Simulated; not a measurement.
Debugging a calculation of the elastic constants of ZnPt3, space group Pm-3m (unnamed code's Python interface).

The script reads `znpt3.vasp`:
```text
ZnPt3
1.0
   3.89300000    0.00000000    0.00000000
   0.00000000    3.89300000    0.00000000
   0.00000000    0.00000000    3.89300000
Zn Pt
1 3
Direct
   0.00000000    0.00000000    0.00000000
   0.00000000    0.50000000    0.50000000
   0.50000000    0.00000000    0.50000000
   0.50000000    0.50000000    0.00000000
```

Notebook, run cell by cell (the value of a cell's last expression is shown):

In [1]:
```python
from dataclasses import replace

import dft as az
from ase.io import read
import numpy as np
```

In [2]:
```python
params = {
    'functional': 'pbesol',
    'filling': 'Gaussian',
    'mesh': (11, 11, 11),
}

atoms = read('znpt3.vasp', format='vasp')
znpt3 = az.Crystal.from_ase(atoms)

len(znpt3.resolved().sites)
```
Out [2]:
```text
4
```

In [3]:
```python
calculation = (
    znpt3.calculation()
    .functional(params['functional'])
    .pseudopotentials('paw')
    .basis(34 * az.Ry)
    .occupations(params['filling'])
    .kpoints(*params['mesh'])
)
# first bring the cell to zero stress
rest = calculation.relax(cell=True, max_steps=30).run(threads=1).lattice
relaxed = az.Crystal(lattice=az.Lattice.of(rest.cell_ang))
for site in rest.sites:
    relaxed = relaxed.atom(site.symbol, site.position_frac)
calculation = replace(calculation, crystal=relaxed)
print('relaxed volume {:.3f} A^3'.format(abs(np.linalg.det(rest.cell_ang))))
result = calculation.elastic('relaxed_ion', amplitude=0.2).run(threads=1)
elastic = result.elastic

C = np.asarray(elastic.c_gpa)
for i in range(6):
    for j in range(i, 6):
        if abs(C[i, j]) > 0.05:
            print(f'C{i + 1}{j + 1} = {C[i, j]:.1f} GPa')
print('smallest eigenvalue of C:', round(elastic.stability.min_eigenvalue_gpa, 1), 'GPa; tensor positive definite:', elastic.stability.min_eigenvalue_gpa > 0)
# averaged moduli need a positive definite tensor
if elastic.stability.min_eigenvalue_gpa > 0:
    for name, value in elastic.moduli.to_plain().items():
        print(f'{name:14s} {value:9.3f}')
    S = np.linalg.inv(elastic.c_gpa)
    print('Young modulus along x, y, z (GPa):', np.round(1 / np.diag(S)[:3], 1))
    print('linear compressibility along x, y, z (1/TPa):', np.round(1000 * S[:3, :3].sum(axis=1), 2))
```
```text
relaxed volume 58.150 A^3
Traceback (most recent call last):
  File "<cell 3>", line 16, in <module>
    result = calculation.elastic('relaxed_ion', amplitude=0.2).run(threads=1)
  ...
dft.RefusalError: invalid value for `elastic.amplitude`: must be finite and in (0, 0.1); got 0.2
```

What is wrong, and how is it mended?

The fault: amplitude far too large. The correction:

```diff
--- before
+++ after
@@
 print('relaxed volume {:.3f} A^3'.format(abs(np.linalg.det(rest.cell_ang))))
-result = calculation.elastic('relaxed_ion', amplitude=0.2).run(threads=1)
+result = calculation.elastic('relaxed_ion', amplitude=0.005).run(threads=1)
 elastic = result.elastic
```

The cells in order, each with its output:

(earlier cells as before)

```python
calculation = (
    znpt3.calculation()
    .functional(params['functional'])
    .pseudopotentials('paw')
    .basis(34 * az.Ry)
    .occupations(params['filling'])
    .kpoints(*params['mesh'])
)
# first bring the cell to zero stress
rest = calculation.relax(cell=True, max_steps=30).run(threads=1).lattice
relaxed = az.Crystal(lattice=az.Lattice.of(rest.cell_ang))
for site in rest.sites:
    relaxed = relaxed.atom(site.symbol, site.position_frac)
calculation = replace(calculation, crystal=relaxed)
print('relaxed volume {:.3f} A^3'.format(abs(np.linalg.det(rest.cell_ang))))
result = calculation.elastic('relaxed_ion', amplitude=0.005).run(threads=1)
elastic = result.elastic

C = np.asarray(elastic.c_gpa)
for i in range(6):
    for j in range(i, 6):
        if abs(C[i, j]) > 0.05:
            print(f'C{i + 1}{j + 1} = {C[i, j]:.1f} GPa')
print('smallest eigenvalue of C:', round(elastic.stability.min_eigenvalue_gpa, 1), 'GPa; tensor positive definite:', elastic.stability.min_eigenvalue_gpa > 0)
# averaged moduli need a positive definite tensor
if elastic.stability.min_eigenvalue_gpa > 0:
    for name, value in elastic.moduli.to_plain().items():
        print(f'{name:14s} {value:9.3f}')
    S = np.linalg.inv(elastic.c_gpa)
    print('Young modulus along x, y, z (GPa):', np.round(1 / np.diag(S)[:3], 1))
    print('linear compressibility along x, y, z (1/TPa):', np.round(1000 * S[:3, :3].sum(axis=1), 2))
```

    relaxed volume 58.150 A^3
    C11 = 314.9 GPa
    C12 = 212.6 GPa
    C13 = 212.6 GPa
    C22 = 314.9 GPa
    C23 = 212.6 GPa
    C33 = 314.9 GPa
    C44 = 114.8 GPa
    C55 = 114.8 GPa
    C66 = 114.8 GPa
    smallest eigenvalue of C: 102.4 GPa; tensor positive definite: True
    k_voigt_gpa      246.700
    k_reuss_gpa      246.700
    k_hill_gpa       246.700
    g_voigt_gpa       89.362
    g_reuss_gpa       76.677
    g_hill_gpa        83.019
    youngs_gpa       223.938
    poisson            0.349
    Young modulus along x, y, z (GPa): [143.6 143.6 143.6]
    linear compressibility along x, y, z (1/TPa): [1.35 1.35 1.35]

Reading the output:
- A positive definite tensor excludes instabilities under uniform strain alone; phonons elsewhere in the zone can still be imaginary.
- Spin-orbit coupling, which matters for elements this heavy, is left out.
- The starting cell is as deposited in a crystallographic database; the results hold for this polymorph, which needn't be the stable one.
- Shear constants of a metal converge slowly with the k-point mesh and can be wrong in sign on a coarse one; the constants belong to the cell that was strained.
- Wall time of the script: 4.4 min on 1 thread of Arm Neoverse V2 (shared host), peak memory 0.81 GiB.

(A comment or docstring line of the script was reworded after the run, the code is as it ran.)
